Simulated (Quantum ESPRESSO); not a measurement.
YS in Quantum ESPRESSO: convergence with k mesh

Input of the first run (k mesh 1 × 1 × 1); the others differ in this setting and in those tied to it:

The input pw.in:

```
&CONTROL
  calculation = 'scf'
  prefix = 'pwscf'
  outdir = './tmp'
  pseudo_dir = './pseudo'
  tprnfor = .true.
  tstress = .true.
  disk_io = 'nowf'
/
&SYSTEM
  ibrav = 0
  nat = 2
  ntyp = 2
  ecutwfc = 90
  nbnd = 15
  occupations = 'smearing'
  smearing = 'mv'
  degauss = 0.00734986
/
&ELECTRONS
  conv_thr = 4d-10
  electron_maxstep = 120
  mixing_beta = 0.5
/
ATOMIC_SPECIES
Y     88.9058 Y.upf
S     32.0600 S.upf
CELL_PARAMETERS angstrom
   0.0000000000    2.7436500000    2.7436500000
   2.7436500000    0.0000000000    2.7436500000
   2.7436500000    2.7436500000    0.0000000000
ATOMIC_POSITIONS crystal
Y      0.5089600000    0.4700810000    0.5206910000
S     -0.0051300000    0.0205870000    0.0097260000
K_POINTS automatic
1 1 1 0 0 0
```

Potentials or basis: PseudoDojo 0.5 SR PBE stringent.

Command:

```console
$ OMP_NUM_THREADS=1 pw.x -in pw.in > pw.out
```

The cell isn't the ideal one: atoms moved at random, drawn with an rms of 0.15 Å.

Hardware: 1 thread of Arm Neoverse V1, with other jobs on the host.

```csv
k mesh,"energy less the tightest run, at zero smearing (meV/atom)",pressure (GPa),largest force (eV/Å),SCF cycles,CPU time (s),peak memory (GiB)
1 × 1 × 1,5415.05,47.93,8.397,16,2.8,0.05
2 × 2 × 2,-90.70,3.83,1.196,8,8.4,0.06
3 × 3 × 3,58.50,4.11,1.294,9,15,0.06
4 × 4 × 4,-3.42,3.53,1.185,9,38,0.09
5 × 5 × 5,-3.00,3.49,1.218,9,69,0.11
6 × 6 × 6,-15.12,3.37,1.237,8,120,0.15
7 × 7 × 7,2.02,3.50,1.173,9,190,0.21
8 × 8 × 8,2.49,3.53,1.179,9,270,0.29
10 × 10 × 10,0.00,3.45,1.201,9,520,0.52
```

Against the tightest run, the pressure stays within 0.1 GPa from 4 × 4 × 4 on. Not settled before the last step: the energy (to 1 meV/atom), the largest force (to 0.005 eV/Å). Meshes of other sizes hit other points, so gaps and Fermi surfaces needn't settle smoothly. The tightest run that finished is the yardstick and may itself not be fully converged.

Quantum ESPRESSO was version 7.5.
